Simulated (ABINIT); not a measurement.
SiC (Moissanite 3C):

```
Si C
1.0
     0.00000    2.17900    2.17900
     2.17900    0.00000    2.17900
     2.17900    2.17900    0.00000
Si C
1 1
Direct
  0.00000 0.00000 0.00000
  0.75000 0.75000 0.75000
```

Base run:

```yaml
Program: ABINIT 10.8.3 (patched build)
Functional: PW91
Potentials_or_basis: PseudoDojo NC SR PBE v0.4.1 standard
Cutoff: 1116 eV
k_mesh: 10 × 10 × 10
Occupations: fermi-dirac, width 0.05 eV
Spin: no spin polarisation
```

Its results: band gap on the k mesh 1.40 eV, indirect (least direct gap 4.58 eV); pressure 3.6 GPa.

Problem. After a change of settings the same cell gave: band gap on the k mesh 1.42 eV, indirect (least direct gap 4.60 eV); pressure 4.1 GPa. Which change was it?
A. functional from PW91 to rSCAN; potentials or basis from PseudoDojo NC SR PBE v0.4.1 standard to SG15 NC PBE v1.2; cutoff from 1116 eV to 1333 eV
B. functional from PW91 to r2SCAN; potentials or basis from PseudoDojo NC SR PBE v0.4.1 standard to SPMS NC PBE v1.0; cutoff from 1116 eV to 1088 eV
C. functional from PW91 to RPBE
D. functional from PW91 to SCAN; potentials or basis from PseudoDojo NC SR PBE v0.4.1 standard to SG15 NC PBE v1.2; cutoff from 1116 eV to 1333 eV

Solution. C.

RPBE binds less tightly than PW91, so the same cell stands under more pressure.

Caveats: the potentials were made for another functional, which shifts forces and pressure.

Run times: 15 timed runs behind this (inputs of 2 atoms) needed 13 s to 6.8 min of wall time each (median 29 s), on one thread of AMD EPYC 9R45 (Zen 5) or Arm Neoverse V2. For example: RPBE band structure (2 runs), 14 to 22 s each; r2SCAN band structure (2 runs), 4.5 to 6.8 min each. Launch command: `abinit run.abi > log 2>&1`. The times give a sense of scale, and aren't a controlled comparison. The hosts were shared, so the times are rough.
